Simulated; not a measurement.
The system is LuC2.

```
Lu C
1.0
    -1.77805    2.33675    2.43151
     1.77805   -2.33675    2.43151
     1.77805    2.33675   -2.43151
Lu C
1 2
Cartesian
  0.0000 0.0000 0.0000
  1.7780 1.6815 0.0000
  0.0000 0.6553 2.4315
```

The cell comes from a database or a generator and needn't be the stable form of this composition.

- Program: an electronic-structure code
- Task: relaxation of cell and atoms
- Functional: r2SCAN
- Potentials or basis: built-in PAW
- Cutoff: 500 eV (not typed: the program's choice for these potentials)
- k mesh: 9 × 9 × 9
- Occupations: fermi-dirac, width 0.05 eV
- Spin: no spin polarisation

At the start: volume 13.47 Å³/atom.

Question: How do energy, volume and symmetry change on relaxing?

Answer: It ends after 5 steps and the volume is 13.32 Å³/atom (-1.1 %); space group Immm (No. 71, to 0.05 Å).

The path:
```
step  energy change (eV)  largest force (eV/Å)  volume (Å³)
   1              0.0000                0.6364        40.41
   2             -0.0055                0.2354        39.76
   3             -0.0073                0.0555        39.93
   4             -0.0073                0.0019        39.97
   5             -0.0072                0.0019        39.97
```

Final structure:
```xyz
3
Lattice="-1.7800 2.3130 2.4274 1.7800 -2.3130 2.4274 1.7800 2.3130 -2.4274" Properties=species:S:1:pos:R:3 pbc="T T T"
Lu    0.0000    0.0000    0.0000
C     1.7800    1.6638    0.0000
C     0.0000    0.6491    2.4274
```

Caveat: the plane-wave basis is chosen anew once the cell has moved, so the energies of steps on either side of that aren't comparable; the PAW data sets come from PBE, with cores solved anew for the run's functional, which leaves a small shift of forces and pressure.

Timing: the r2SCAN cell relaxation behind this (3 atoms in its input) needed 33 s of wall time on 2 threads of Arm Neoverse V2, with a peak memory of 0.54 GiB. The command was `dft run input.yaml --threads 2 --pin off --max-ram 5632MiB --backend cpu --events-out ev --progress --plain --runs-dir out`. The host was shared, so the time is rough. The program was a development build.
